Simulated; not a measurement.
**⁴⁹Ti NMR of the central transition in TiH8N2F6**

Cell: a computed structure from the Materials Project (it need not be an observed phase) whose atoms were relaxed with PBE, the cell held.

Space group P-3m1 (No. 164); a = 5.8783, c = 4.6241 Å, γ = 120.00°.

```
site  Wyckoff  site symmetry       x       y       z
  Ti       1a           -3m.  0.0000  0.0000  0.0000
  H2       2d            3m.  0.3333  0.6667  0.0813
  H4       6i            .m.  0.2386  0.4771  0.3813
   N       2d            3m.  0.3333  0.6667  0.3036
   F       6i            .m.  0.1526  0.8474  0.7698
```

One atom of each set is listed.

Level of theory: DFT, PBE, plane waves and PAW, scalar-relativistic, 420 eV cutoff, Γ-centred 4×4×5 k-points, Fermi–Dirac smearing 0.02 eV.

⁴⁹Ti has I = 7/2 and Q = 247.0 mb (Pyykkö 2018); at 35.2 T its Larmor frequency is ν₀ = 84.6 MHz. Only the quadrupole interaction is simulated: positions count from each site's isotropic chemical shift, and J coupling is left out, as are shift anisotropy and dipolar coupling, which fast spinning averages.

Simulated pattern of one Ti site (fast magic-angle spinning, Gaussian broadening 0.07 kHz):

```json
{"offset (kHz)": "-1.563", "height": "0"}
{"offset (kHz)": "-1.526", "height": "1"}
{"offset (kHz)": "-1.490", "height": "3"}
{"offset (kHz)": "-1.453", "height": "5"}
{"offset (kHz)": "-1.416", "height": "5"}
{"offset (kHz)": "-1.380", "height": "5"}
{"offset (kHz)": "-1.343", "height": "5"}
{"offset (kHz)": "-1.306", "height": "6"}
{"offset (kHz)": "-1.269", "height": "6"}
{"offset (kHz)": "-1.233", "height": "6"}
{"offset (kHz)": "-1.196", "height": "6"}
{"offset (kHz)": "-1.159", "height": "6"}
{"offset (kHz)": "-1.123", "height": "6"}
{"offset (kHz)": "-1.086", "height": "6"}
{"offset (kHz)": "-1.049", "height": "7"}
{"offset (kHz)": "-1.012", "height": "8"}
{"offset (kHz)": "-0.976", "height": "25"}
{"offset (kHz)": "-0.939", "height": "65"}
{"offset (kHz)": "-0.902", "height": "77"}
{"offset (kHz)": "-0.866", "height": "60"}
{"offset (kHz)": "-0.829", "height": "49"}
{"offset (kHz)": "-0.792", "height": "44"}
{"offset (kHz)": "-0.755", "height": "41"}
{"offset (kHz)": "-0.719", "height": "39"}
{"offset (kHz)": "-0.682", "height": "38"}
{"offset (kHz)": "-0.645", "height": "38"}
{"offset (kHz)": "-0.609", "height": "37"}
{"offset (kHz)": "-0.572", "height": "37"}
{"offset (kHz)": "-0.535", "height": "38"}
{"offset (kHz)": "-0.498", "height": "39"}
{"offset (kHz)": "-0.462", "height": "41"}
{"offset (kHz)": "-0.425", "height": "43"}
{"offset (kHz)": "-0.388", "height": "46"}
{"offset (kHz)": "-0.352", "height": "51"}
{"offset (kHz)": "-0.315", "height": "60"}
{"offset (kHz)": "-0.278", "height": "79"}
{"offset (kHz)": "-0.241", "height": "100"}
{"offset (kHz)": "-0.205", "height": "70"}
{"offset (kHz)": "-0.168", "height": "18"}
{"offset (kHz)": "-0.131", "height": "1"}
```

(1) Which |C_Q| and η does the pattern imply?

## Answers

(1) The pattern spans 1.28 kHz before broadening and its centre of gravity is at -0.600 kHz, which fixes P_Q; the places of the horns and steps fix η. That gives P_Q = 4.46 MHz, |C_Q| = 4.46 MHz and η = 0.00. The sign of C_Q can't be read from the pattern.

An axis of threefold or higher order runs through Ti, so V_zz lies along it and η is zero.

The run behind this (17 atoms in its input) took 14 s on one thread of Arm Neoverse V2, with a peak memory of 0.47 GiB. Launch command: `dft run input.yaml --threads 1 --pin off --max-ram 3072MiB --backend cpu --events-out ev --progress --plain --runs-dir out`. The host was shared with other jobs. The program was a development build.
